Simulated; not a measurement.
Computed with an electronic-structure code, DFT PBE, scalar-relativistic, plane waves, PAW. All cells share a 420 eV cutoff and Γ-centred k meshes spaced at most about 0.3 Å⁻¹ (about 0.25 or finer for metals, 2π included). No spin polarisation.

Temperature and zero-point effects are left out.

Compare these two cells of GeP3, each relaxed at this level.

A.

Space group P6_3/mmc (No. 194). a = 6.961 Å, b = 6.961 Å, c = 8.798 Å, α = 90.00°, β = 90.00°, γ = 120.00°
| atom | site | symmetry | x | y | z |
| --- | --- | --- | --- | --- | --- |
| Ge | 4f | 3m. | 0.3333 | 0.6667 | 0.5895 |
| P | 12k | .m. | 0.1634 | 0.3269 | 0.4412 |

B.

Space group R-3m:H (No. 166). a = 7.094 Å, b = 7.094 Å, c = 10.137 Å, α = 90.00°, β = 90.00°, γ = 120.00°
```json
{"atom": "Ge", "site": "6c", "symmetry": "3m", "x": "0.3333", "y": "0.6667", "z": "0.9283"}
{"atom": "P", "site": "18h", "symmetry": ".m", "x": "0.5075", "y": "0.4925", "z": "0.2801"}
```

Problem. Which would you expect to be lower, and how large is the difference?

Solution. B is lower, by 85 meV/atom. A has space group P6_3/mmc (No. 194), 23.1 Å³/atom and no gap on its mesh; B has space group R-3m (No. 166), 18.4 Å³/atom and no gap. Counting P atoms around Ge (those within 1.25 times the shortest such distance or 1.15 times the sum of covalent radii; a plus sign parts nearer from farther groups), A has Ge 3 and B has Ge 3+3. A and B both hold P–P units of three or more atoms. The denser one is the lower, and pressure would at first widen the difference. In A, around Ge lie 3 P at 2.43 Å and 1 Ge at 2.82 Å; P is surrounded by 2 P at 2.23 Å and 1 Ge at 2.43 Å. In B, around Ge lie 3 P at 2.49 Å and 3 P at 2.88 Å; P is surrounded by 2 P at 2.23 Å, 1 Ge at 2.49 Å and 1 Ge at 2.88 Å. Origin: A, invented; B, reached from a cell as deposited in COD, among other starts. Shaken at random and relaxed again, B came back. Checks on B: no imaginary mode at Γ (other wave vectors untested).

Cells without such a test can be saddle points.
